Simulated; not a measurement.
**PdTe (TePd-type): zero-pressure volume and bulk modulus with PBEsol + D3(BJ)**

Aim: take the cell of PdTe (TePd-type) to zero pressure with PBEsol + D3(BJ), then fit an equation of state.

Method: DFT PBEsol + D3(BJ), scalar-relativistic, plane waves, PAW.

**What was measured.**

“Evidence for unconventional superconductivity and nontrivial topology in PdTe”, 2023, pmc:10133450 reports, for a bulk crystal of PdTe: lattice constant a 4.152 ± 0.002 Å.

The results are compared with them further down.

## 1. The starting structure

Symmetry: P6_3/mmc, No. 194, hexagonal system. Conventional cell: a = 4.163 Å, b = 4.163 Å, c = 5.643 Å, α = 90.00°, β = 90.00°, γ = 120.00°. Te (site symmetry -6m2) is surrounded by 6 Pd at 2.79 Å. Pd (site symmetry -3m) is surrounded by 6 Te at 2.79 Å and 2 Pd at 2.82 Å.

As a file:

```cif
data_structure
_symmetry_space_group_name_H-M 'P6_3/mmc'
_symmetry_Int_Tables_number 194
_cell_length_a 4.1628
_cell_length_b 4.1628
_cell_length_c 5.6428
_cell_angle_alpha 90.000
_cell_angle_beta 90.000
_cell_angle_gamma 120.000
_cell_volume 84.68
loop_
_atom_site_label
_atom_site_type_symbol
_atom_site_symmetry_multiplicity
_atom_site_Wyckoff_symbol
_atom_site_fract_x
_atom_site_fract_y
_atom_site_fract_z
_atom_site_occupancy
Te1 Te 2 c 0.33333 0.66667 0.25000 1
Pd1 Pd 2 a 0.00000 0.00000 0.00000 1
```

An earlier run on this cell at PBE gave 4.38 GPa at 21.171 Å³/atom (6×6×4 mesh), no gap, no moment left. The cell is compressed at this level.

## 2. At the given cell

input.yaml

```yaml
crystal:
  lattice:
    - [4.1627984364, 1.0e-10, 0.0]
    - [-2.0813992183, 3.6050891967, 0.0]
    - [0.0, 0.0, 5.6427756867]
  atoms:
    - { symbol: Te, position: [0.3333333333, 0.6666666667, 0.25] }
    - { symbol: Te, position: [0.6666666667, 0.3333333333, 0.75] }
    - { symbol: Pd, position: [0.0, 0.0, 0.0], spin: 0.05 }
    - { symbol: Pd, position: [0.0, 0.0, 0.5], spin: 0.05 }
basis:
  ecutwfc: 420
  ecutrho_ratio: 4
kpoints:
  mp_grid: { grid: [6, 6, 4] }
hamiltonian:
  xc: pbesol
  dispersion: d3bj
scf:
  occupations: { method: gaussian, width: 0.05 }
output:
  forces: true
  stress: true
  eigenvalues: true
  populations: true
magnetization:
  spin_polarized: true
relax:
  f_tol: 0.02
  max_steps: 40
  cell: { stress_tol: 0.2, fix: [volume] }
checkpoint:
  read: start.run
  write: ck
  compress: false
  write_wavefunctions: false
  write_every: 100000
```

start.run holds the state of a PBE run on this cell.

Run with:

```sh
$ dft run input.yaml --threads 4 --pin off --max-ram 8192MiB --backend cpu --events-out ev --progress --plain --runs-dir out
```

The program printed:

```text
Warning: checkpoint.read: hamiltonian.xc differs: saved pbe, current pbesol; the SCF iterates under this deck's functional from the saved state
Warning: RAYON_NUM_THREADS=4 ignored (pool sized by the plan → 4); use --threads N
Engine: dft, aarch64-unknown-linux-gnu
Pseudopotentials: kind: paw
Pseudopotential: Te, paw, valence charge 16, recommended cutoff 420 eV (normal), Te.paw
Pseudopotential: Pd, paw, valence charge 18, recommended cutoff 420 eV (normal), Pd.paw
Functional definition: PBEsol
  exchange = pbesol_x
  correlation = pbesol_c
Crystal: 4 atoms, lattice volume = 84.683 Å³
Basis set: ecut = 420 eV, 1645 PW (Γ), exchange–correlation on 60×60×80 points (8 copies of the dense FFT grid, shifted against one another)
Bands: 41, of which v1, the nominal top of the filled ones, is band 34 counted from 1 (33 counted from 0)
Symmetry: 24 space group operations
Space group: P63/mmc (ITA 194), of the structure as read, at distance tolerance 4.4e-5 Å
Magnetic group: BNS 194.263 (UNI 1493), of the structure as read, at distance tolerance 4.4e-5 Å
k-points: 21 of 144
Non-local potential: Te, projectors of the file, l = 0: 2, l = 1: 2, l = 2: 2, l = 3: 2
Non-local potential: Pd, projectors of the file, l = 0: 2, l = 1: 2, l = 2: 2, l = 3: 1
PAW form: soft (Blöchl's): semilocal exchange-correlation on the pseudo side does not see the compensation charge
PAW frozen core: Te, regenerated for the run's functional, and the local potential with it (the file was generated under x = pbe(κ = 0.804, μ = 0.2195149727645171), c = pbe(β = 0.06672455060314922))
PAW frozen core: Pd, regenerated for the run's functional, and the local potential with it (the file was generated under x = pbe(κ = 0.804, μ = 0.2195149727645171), c = pbe(β = 0.06672455060314922))
PAW one-centre angular grid: Te, 590 points (default); XC on 64 Gauss nodes
PAW one-centre angular grid: Pd, 590 points (default); XC on 64 Gauss nodes
Initial density: read from a saved state, or passed on in memory by an earlier SCF of this step, an earlier step, the calling program or the single point that the run made first
Starting moments: Σ|m| = 0.1 μB on 2 of 4 sites; this step starts from the density that it was given
Initial wavefunctions: pseudopotential atomic-orbital guess
Functional: x = pbesol(κ = 0.804, μ = 0.12345679012345678), c = pbesol(β = 0.046)
iter 1 solved again at ethr=7.00e-5 eV; its pass at ethr=3.10e-3 eV (dr2=4.76e-2 eV) is discarded
SCF iter   1: F=—  HF=-27619.973046 eV  |F-HF|=—  |Δ(HF+E_count)|=         —  Δρ=3.56e-3 (↑3.56e-3 ↓3.56e-3)  dr2=4.84e-2  dr2_m=1.21e-12  M=0.000 μB ∫|m|=0.000 μB  β_m=0.30  ethr=7.00e-5  ⟨swp⟩=2.0  Hψ=9226  notcnv=0
preconditioner: auto → Resta (q_TF=auto, 2.630 Å⁻¹)  ε∞=8.0  [insulator: Δε(μ)=0.077 eV  Ē_g=8.639 eV  σ=0.050 eV  W_gap=0.62  n_scr=22 (ndim 8)  ℏωp=22.8 eV  f_vac=0.020  D(μ)=6.44/eV (n_scr^D=72)  ε∞_Penn≈8.0]
spin=Collinear: Resta preconditioning applied to the charge; magnetization (m = ρ↑ − ρ↓) channel mixes plain (no charge-response kernel on spin).
SCF iter   2: F=—  HF=-27619.963625 eV  |F-HF|=—  |Δ(HF+E_count)|=   9.42e-3  Δρ=1.27e-3 (↑1.27e-3 ↓1.27e-3)  dr2=5.35e-3  dr2_m=1.36e-12  M=0.000 μB ∫|m|=0.000 μB  β_m=0.37  ethr=7.00e-5  ⟨swp⟩=2.0  Hψ=2158  notcnv=0
SCF iter   3: F=—  HF=-27619.962309 eV  |F-HF|=—  |Δ(HF+E_count)|=   1.32e-3  Δρ=4.66e-4 (↑4.66e-4 ↓4.66e-4)  dr2=5.53e-4  dr2_m=7.77e-13  M=0.000 μB ∫|m|=0.000 μB  β_m=0.61  ethr=7.87e-6  ⟨swp⟩=2.2  Hψ=2446  notcnv=0
SCF iter   4: F=—  HF=-27619.962182 eV  |F-HF|=—  |Δ(HF+E_count)|=   1.27e-4  Δρ=9.97e-5 (↑9.97e-5 ↓9.97e-5)  dr2=4.68e-5  dr2_m=3.89e-13  M=0.000 μB ∫|m|=0.000 μB  β_m=0.80  ethr=8.13e-7  ⟨swp⟩=2.1  Hψ=2724  notcnv=0
SCF iter   5: F=—  HF=-27619.962187 eV  |F-HF|=—  |Δ(HF+E_count)|=   4.86e-6  Δρ=3.54e-5 (↑3.54e-5 ↓3.54e-5)  dr2=4.33e-6  dr2_m=7.29e-14  M=0.000 μB ∫|m|=0.000 μB  β_m=0.90  ethr=6.88e-8  ⟨swp⟩=2.0  Hψ=2392  notcnv=0
SCF iter   6: F=—  HF=-27619.962188 eV  |F-HF|=—  |Δ(HF+E_count)|=   3.34e-7  Δρ=1.14e-5 (↑1.14e-5 ↓1.14e-5)  dr2=7.42e-7  dr2_m=2.57e-14  M=0.000 μB ∫|m|=0.000 μB  β_m=0.95  ethr=6.37e-9  ⟨swp⟩=2.0  Hψ=2300  notcnv=0
SCF iter   7: F=-27619.962188 eV  HF=-27619.962188 eV  |F-HF|=7.52e-9  |Δ(HF+E_count)|=   4.84e-8  Δρ=2.11e-6 (↑2.11e-6 ↓2.11e-6)  dr2=1.78e-8  dr2_m=5.90e-15  M=0.000 μB ∫|m|=0.000 μB  ethr=1.47e-10  ⟨swp⟩=3.4  Hψ=6468  notcnv=0
WARN: the starting moments were not kept: the SCF closed with an absolute magnetisation of 3.8e-7 μB, where they sum to 0.1 μB in size (2 sites). That is at most 0.1 of that sum. Measured as dr2_m measures the in/out step, that magnetisation stands 1.4e-14 eV from none, at or under the dr2_threshold of 1.0e-7 eV: it is no larger than a step whose dr2_m would equal this threshold. The system may hold no moment; this SCF shows only that its start led to no more than that. This SCF took its magnetisation from a saved state (the deck's checkpoint.read, a session's seed or a resume), or from the single point or search that the run made first, and not from the starting moments. Where the run's atoms have moved since that state, how it is taken is a key of its own (checkpoint.density_extrapolation: follow_atoms, where typed, takes the whole of its magnetisation to them with its atoms, but for some exceptions; the density_extrapolation keyword of a session's seed is the same key). To be rid of a resumed run's state, run its deck in a fresh run directory. To be rid of the state of a single point that the run made first, give starting moments in the input or, where a deck that gives them still makes one, type scf.lower_state_search: off. To try another start, run it without that state.
SCF 1 converged in 7 iterations: F = -27619.962188 eV  dr2 = 1.78e-8
relax step   1: F+E_penalty+E_count = -27619.96218759 eV  Δ(F+E_penalty+E_count) = +0.000e0 eV  max|allowed force component| = 3.180e-18 eV/Å  Δτ_max = 0.0000 Å  P = -5.098 GPa  Ω = 84.683 Å³  fix = [volume]  reactions: volume -5.098 GPa  (7 SCF iters, dr2 threshold 1.00e-7 eV, accepted)
Initial density: handed on by an earlier stage of this run
Initial wavefunctions: those handed on with the density
iter 1 solved again at ethr=2.97e-7 eV; its pass at ethr=3.10e-3 eV (dr2=2.02e-4 eV) is discarded
SCF iter   1: F=—  HF=-27619.962511 eV  |F-HF|=—  |Δ(HF+E_count)|=         —  Δρ=2.20e-4 (↑2.20e-4 ↓2.19e-4)  dr2=1.21e-4  dr2_m=3.53e-8  M=0.000 μB ∫|m|=0.000 μB  β_m=0.30  ethr=2.97e-7  ⟨swp⟩=3.0  Hψ=8146  notcnv=0
preconditioner: auto → Resta (q_TF=auto, 2.630 Å⁻¹)  ε∞=7.9  [insulator: Δε(μ)=0.074 eV  Ē_g=8.673 eV  σ=0.050 eV  W_gap=0.65  n_scr=22 (ndim 8)  ℏωp=22.8 eV  f_vac=0.018  D(μ)=6.72/eV (n_scr^D=96)  ε∞_Penn≈7.9]
spin=Collinear: Resta preconditioning applied to the charge; magnetization (m = ρ↑ − ρ↓) channel mixes plain (no charge-response kernel on spin).
SCF iter   2: F=—  HF=-27619.962491 eV  |F-HF|=—  |Δ(HF+E_count)|=   1.94e-5  Δρ=1.47e-4 (↑1.47e-4 ↓1.47e-4)  dr2=3.97e-5  dr2_m=1.90e-8  M=0.000 μB ∫|m|=0.000 μB  β_m=0.49  ethr=1.78e-7  ⟨swp⟩=1.0  Hψ=1722  notcnv=0
SCF iter   3: F=—  HF=-27619.962483 eV  |F-HF|=—  |Δ(HF+E_count)|=   8.57e-6  Δρ=4.95e-5 (↑4.95e-5 ↓4.94e-5)  dr2=6.23e-6  dr2_m=2.45e-9  M=0.000 μB ∫|m|=0.000 μB  β_m=0.56  ethr=5.84e-8  ⟨swp⟩=1.2  Hψ=1732  notcnv=0
SCF iter   4: F=—  HF=-27619.962481 eV  |F-HF|=—  |Δ(HF+E_count)|=   1.33e-6  Δρ=1.07e-5 (↑1.07e-5 ↓1.06e-5)  dr2=2.54e-7  dr2_m=1.14e-11  M=0.000 μB ∫|m|=0.000 μB  β_m=0.78  ethr=9.17e-9  ⟨swp⟩=2.0  Hψ=2255  notcnv=0
SCF iter   5: F=-27619.962481 eV  HF=-27619.962481 eV  |F-HF|=1.36e-8  |Δ(HF+E_count)|=   5.95e-9  Δρ=2.80e-6 (↑2.74e-6 ↓2.80e-6)  dr2=2.29e-8  dr2_m=4.29e-12  M=0.000 μB ∫|m|=0.000 μB  ethr=2.58e-10  ⟨swp⟩=5.1  Hψ=6287  notcnv=0
the starting moments were not kept: the SCF closed with an absolute magnetisation of 8.4e-6 μB, where they sum to 0.1 μB in size (2 sites). That is at most 0.1 of that sum. Measured as dr2_m measures the in/out step, that magnetisation stands 6.9e-12 eV from none, at or under the dr2_threshold of 1.8e-7 eV: it is no larger than a step whose dr2_m would equal this threshold.
SCF 2 converged in 5 iterations: F = -27619.962481 eV  dr2 = 2.29e-8
relax step   2: F+E_penalty+E_count = -27619.96248143 eV  Δ(F+E_penalty+E_count) = -2.938e-4 eV  max|allowed force component| = 1.156e-18 eV/Å  Δτ_max = 0.0000 Å  P = -5.113 GPa  Ω = 84.683 Å³  energy of the carried Pulay correction = -4.074e-6 eV  fix = [volume]  reactions: volume -5.113 GPa  (5 SCF iters, dr2 threshold 1.75e-7 eV, accepted)
Initial wavefunctions: pseudopotential atomic-orbital guess (no wavefunctions were taken with the density)
iter 1 solved again at ethr=2.08e-8 eV; its pass at ethr=3.10e-3 eV (dr2=1.41e-5 eV) is discarded
SCF iter   1: F=—  HF=-27619.962479 eV  |F-HF|=—  |Δ(HF+E_count)|=         —  Δρ=1.27e-5 (↑1.27e-5 ↓1.27e-5)  dr2=3.81e-8  dr2_m=4.26e-12  M=0.000 μB ∫|m|=0.000 μB  β_m=0.30  ethr=2.08e-8  ⟨swp⟩=4.1  Hψ=12533  notcnv=0
preconditioner: auto → Resta (q_TF=auto, 2.630 Å⁻¹)  ε∞=7.9  [insulator: Δε(μ)=0.075 eV  Ē_g=8.671 eV  σ=0.050 eV  W_gap=0.65  n_scr=22 (ndim 8)  ℏωp=22.8 eV  f_vac=0.018  D(μ)=6.71/eV (n_scr^D=96)  ε∞_Penn≈7.9]
spin=Collinear: Resta preconditioning applied to the charge; magnetization (m = ρ↑ − ρ↓) channel mixes plain (no charge-response kernel on spin).
SCF iter   2: F=—  HF=-27619.962477 eV  |F-HF|=—  |Δ(HF+E_count)|=   2.64e-6  Δρ=8.86e-6 (↑8.85e-6 ↓8.86e-6)  dr2=1.30e-8  dr2_m=2.88e-12  M=0.000 μB ∫|m|=0.000 μB  β_m=0.50  ethr=5.60e-11  ⟨swp⟩=2.1  Hψ=2793  notcnv=0
SCF iter   3: F=—  HF=-27619.962477 eV  |F-HF|=—  |Δ(HF+E_count)|=   6.06e-7  Δρ=2.62e-6 (↑2.61e-6 ↓2.62e-6)  dr2=1.92e-9  dr2_m=1.04e-12  M=0.000 μB ∫|m|=0.000 μB  β_m=0.59  ethr=1.91e-11  ⟨swp⟩=1.0  Hψ=1758  notcnv=0
SCF iter   4: F=-27619.962477 eV  HF=-27619.962477 eV  |F-HF|=3.49e-10  |Δ(HF+E_count)|=   5.57e-8  Δρ=2.93e-7 (↑2.93e-7 ↓2.91e-7)  dr2=1.54e-10  dr2_m=3.85e-13  M=0.000 μB ∫|m|=0.000 μB  ethr=1.00e-12  ⟨swp⟩=5.5  Hψ=6154  notcnv=0
the starting moments were not kept: the SCF closed with an absolute magnetisation of 3.3e-6 μB, where they sum to 0.1 μB in size (2 sites). That is at most 0.1 of that sum. Measured as dr2_m measures the in/out step, that magnetisation stands 1.0e-12 eV from none, at or under the dr2_threshold of 6.4e-10 eV: it is no larger than a step whose dr2_m would equal this threshold.
SCF 3 converged in 4 iterations: F = -27619.962477 eV  dr2 = 1.54e-10
relax step   3: F+E_penalty+E_count = -27619.96247741 eV  Δ(F+E_penalty+E_count) = +4.027e-6 eV  max|allowed force component| = 1.735e-18 eV/Å  Δτ_max = 0.0000 Å  P = -5.113 GPa  Ω = 84.683 Å³  fix = [volume]  reactions: volume -5.113 GPa  stress off target by 7.47e-2 GPa on what of the cell is left free  SCF on the basis re-selected at this cell (its energy is not comparable with the rows above)  (4 SCF iters)
basis re-selected at this cell: Δ(F+E_penalty+E_count) = +4.027e-6 eV, ΔP = +0.000 GPa vs the last step (what re-selecting the basis moved, of the pressure what is left beyond the Pulay correction that the steps carried, after the strain that the cell walked since its last selection, with what the two solves' SCF thresholds leave and, on support functions, any second-order correction that the steps lacked; it is no measure of the basis error at this ecutwfc). This SCF's stress stands 7.47e-2 GPa from its target on what of the cell is left free (relax.cell.stress_tol is 2.00e-1 GPa) and its largest allowed force component is 1.73e-18 eV/Å (relax.f_tol is 2.00e-2 eV/Å): within both
SCF converged after 4 iterations
Magnetization: 0.0000 μB (34.0000 up, 34.0000 down)
Absolute magnetization: 0.0000 μB (∫|ρ↑−ρ↓|, with the PAW one-centre terms)
Spin contamination: 0.0000 ħ² per cell (⟨S²⟩ above its minimum at these occupations)
Per-site moments (μB) at R_I (Å): [(5.408397813763212e-7, 1.1500878676763902), (5.408397813939515e-7, 1.1500878676763904), (7.432162119419011e-7, 1.1500878676763902), (7.432162119388386e-7, 1.1500878676763904)]
Free energy (F): -27619.962477 eV
Harris-Foulkes:  -27619.962477 eV  (|F-HF|=3.49e-10)
Internal energy: -27619.954087 eV  (E = F + TS)
E sigma→0 (E₀):  -27619.958282 eV
Entropy (-TS):   -0.008390 eV (-2.098 meV/atom)
Fermi energy:    14.744339 eV
--- Per-component energies (eV) ---
  E_band       = -827.644152
  E_kinetic    = 1393.220815
  E_local      = -6540.523178  (includes V_loc(G=0)·N_el)
  E_nonlocal   = -175.434692
  E_hartree    = 3275.473899
  E_xc         = -583.591873
  E_vxc        = -632.736882  (∫ρ·V_xc dr)
  E_paw        = -16541.461182  (= ΣΔE_a)
  E_vpaw       = -1423.118163  (= ΣTr[D̂ρ^β])
  E_aug_tail   = 0.000048  (compensation charges beyond the density's cutoff)
  E_ewald      = -8446.835160
  E_disp       = -2.157444  (pairwise vdW)
  E_core_change = 1.354679  (= ΣΔE_core)
  E_smearing   = -0.008390  (= −TS)
  E_closure    = -0.000000  (closes the sum)
  Σ components = -27619.962477   (vs F -27619.962477, Δ=0.00e0)
--- Forces (eV/Å), atoms counted from 1 ---
  atom   1  Te     0.00000000    -0.00000000     0.00000000
  atom   2  Te    -0.00000000     0.00000000     0.00000000
  atom   3  Pd    -0.00000000    -0.00000000     0.00000000
  atom   4  Pd     0.00000000    -0.00000000     0.00000000
  max |Σ_I F_I| component: 8.41e-30 eV/Å
--- Stress (GPa, compression-positive) ---
       -5.150267      -0.000000       0.000000
       -0.000000      -5.150267       0.000000
        0.000000       0.000000      -5.038218
  P = ⅓ Tr σ = -5.1129 GPa (-51.129 kbar)
--- Band table (eV; the first three rows and the last of 42) ---
  k-point 0 ↑: bands = ["-69.7897", "-69.7756", "-35.6306", "-35.5790", "-35.5790", "-35.5616", "-35.5616", "-35.4515", "-22.6710", "-22.6710", "-22.6654", "-22.6648", "-22.6630", "-22.6630", "-22.6611", "-22.6611", "-22.6590", "-22.6590", "1.3031", "3.7396", "8.2991", "9.3268", "9.3268", "10.2432", "11.0952", "11.0952", "11.5901", "11.5901", "12.6717", "12.6717", "13.6868", "13.6868", "14.6051", "15.3390", "16.5605", "16.5605", "17.0421", "18.0532", "19.9699", "19.9699", "22.8642"]
  k-point 1 ↑: bands = ["-69.7876", "-69.7777", "-35.6046", "-35.5765", "-35.5765", "-35.5642", "-35.5642", "-35.4779", "-22.6696", "-22.6696", "-22.6653", "-22.6648", "-22.6638", "-22.6638", "-22.6609", "-22.6609", "-22.6597", "-22.6597", "1.5478", "3.1813", "9.1355", "9.5475", "9.5475", "10.5105", "11.0543", "11.0543", "11.2594", "11.2594", "12.2386", "12.2386", "13.8132", "14.0704", "14.5327", "14.5327", "16.3504", "16.3504", "17.8443", "19.0650", "20.0970", "20.0970", "21.7904"]
  k-point 2 ↑: bands = ["-69.7826", "-69.7826", "-35.5703", "-35.5703", "-35.5703", "-35.5703", "-35.5415", "-35.5415", "-22.6664", "-22.6664", "-22.6664", "-22.6664", "-22.6651", "-22.6651", "-22.6606", "-22.6606", "-22.6606", "-22.6606", "2.2379", "2.2379", "10.1745", "10.1745", "10.1745", "10.1745", "10.5328", "10.5328", "11.6935", "11.6935", "11.6935", "11.6935", "12.9425", "12.9425", "15.6522", "15.6522", "15.6522", "15.6522", "19.2551", "19.2551", "20.6376", "20.6376", "20.6376"]
  k-point 20 ↓: bands = ["-69.7826", "-69.7826", "-35.5717", "-35.5717", "-35.5714", "-35.5714", "-35.5414", "-35.5414", "-22.6686", "-22.6686", "-22.6657", "-22.6657", "-22.6610", "-22.6610", "-22.6605", "-22.6605", "-22.6603", "-22.6603", "3.0662", "3.0662", "9.0235", "9.0235", "9.7101", "9.7101", "10.4736", "10.4736", "11.7518", "11.7518", "11.8245", "11.8245", "12.4724", "12.4724", "12.8369", "12.8369", "16.9324", "16.9324", "20.1707", "20.1707", "20.4083", "20.4083", "22.9809"]
--- Relaxed structure (2 steps of the walk, 2 accepted, 1 SCFs on fresh bases) ---
  F+E_penalty+E_count = -27619.96247741 eV   max|allowed force component| = 1.735e-18 eV/Å   (the final SCF, on the basis selected at the relaxed cell)
  cell:  # Å, volume = 84.6826 Å³
    - [4.170914938665317, 1.0794502684778225e-10, 0.0]
    - [-2.085457469426142, 3.6121182938542056, 0.0]
    - [0.0, 0.0, 5.620835637638979]
  atoms:
    - { symbol: Te, position: [0.3333333333333333, 0.6666666666666667, 0.24999999999999994] }
    - { symbol: Te, position: [0.6666666666666667, 0.33333333333333326, 0.7499999999999999] }
    - { symbol: Pd, position: [-1.7699597097247065e-36, 5.564847126198122e-37, 0.0] }
    - { symbol: Pd, position: [2.5674093712513712e-36, 5.564847124901937e-37, 0.4999999999999999] }
--- Löwdin populations: 4 sites ---
  site symbol       q [e]    m [muB]
     0     Te     16.4008     0.0000
     1     Te     16.4008     0.0000
     2     Pd     17.3372     0.0000
     3     Pd     17.3372     0.0000
  spilling = 0.007706 (of n_electrons = 68.000000)
```

It took 7.2 s on 4 threads of Arm Neoverse V1, shared host; peak memory 0.48 GiB.

The steps of the relaxation:

```tsv
step	energy from step 1 (meV/atom)	largest force component (eV/Å)	pressure (GPa)	volume (Å³/atom)
1	0.0	0.000	-5.10	21.171
2	-0.1	0.000	-5.11	21.171
3	-0.1	0.000	-5.11	21.171
```

Step 1 is the start. Step 3 repeats the geometry before it on a plane-wave basis chosen anew for the final cell, which leaves the energy as it was. The run keeps the 24 symmetry operations that it found, so it can't reach a distortion that breaks them.

Result: volume 21.171 Å³/atom, pressure -5.11 GPa, metallic, no moment left.

(Part 1 of 2 ends here.)
